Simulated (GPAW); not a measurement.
The system is CrN.

```
Cr N
1.0
     0.00000    2.19986    2.19986
     2.19986    0.00000    2.19986
     2.19986    2.19986    0.00000
Cr N
1 1
Direct
  0.75000 0.75000 0.75000
  0.00000 0.00000 0.00000
```

The cell comes from a database or a generator and needn't be the stable form of this composition.

```yaml
Program: GPAW 26.7.0
Task: relaxation of cell and atoms
Functional: PBEsol
Dispersion: D3(BJ)+ATM
Potentials_or_basis: PAW data sets generated in the run's folder for this functional
Cutoff: 800 eV
Basis: pw
k_mesh: 10 × 10 × 10
Occupations: fermi-dirac, width 0.05 eV
Spin: collinear spin, ferromagnetic start
Starting_moments: "[3.0, 0.0] μB"
```

At the start: pressure -8.3 GPa; volume 10.65 Å³/atom.

How do energy, volume and symmetry change on relaxing?

Over 3 steps the energy falls by 7.9 meV/atom and the volume is 10.24 Å³/atom (-3.8 %); space group F-43m (No. 216, to 0.05 Å); moment 1.77 μB per cell.

The path:
```tsv
step	energy change (eV)	largest force (eV/Å)	pressure (GPa)	volume (Å³)
1	0.0000	0.0000	-8.31	21.29
2	-0.0095	0.0000	-5.84	21.04
3	-0.0158	0.0000	-0.09	20.48
```

Final structure:
```yaml
crystal:
  lattice:
    - [0.00000, 2.17168, 2.17168]
    - [2.17168, 0.00000, 2.17168]
    - [2.17168, 2.17168, 0.00000]
  atoms:
    - { symbol: Cr, position: [0.75000, 0.75000, 0.75000] }
    - { symbol: N, position: [0.00000, 0.00000, 0.00000] }
```

Caveat: each step starts from the last one's moments, so a moment once lost doesn't come back; the real-space grid changes only in steps as the cell moves; a cell with one magnetic atom can't hold antiferromagnetic order, which such compounds often take; pairwise dispersion overbinds metals, which lowers pressure and volume.

The GPAW run behind this (2 atoms in its input) took 1.9 min of wall time on one thread of Arm Neoverse V2. The host was shared with other jobs.
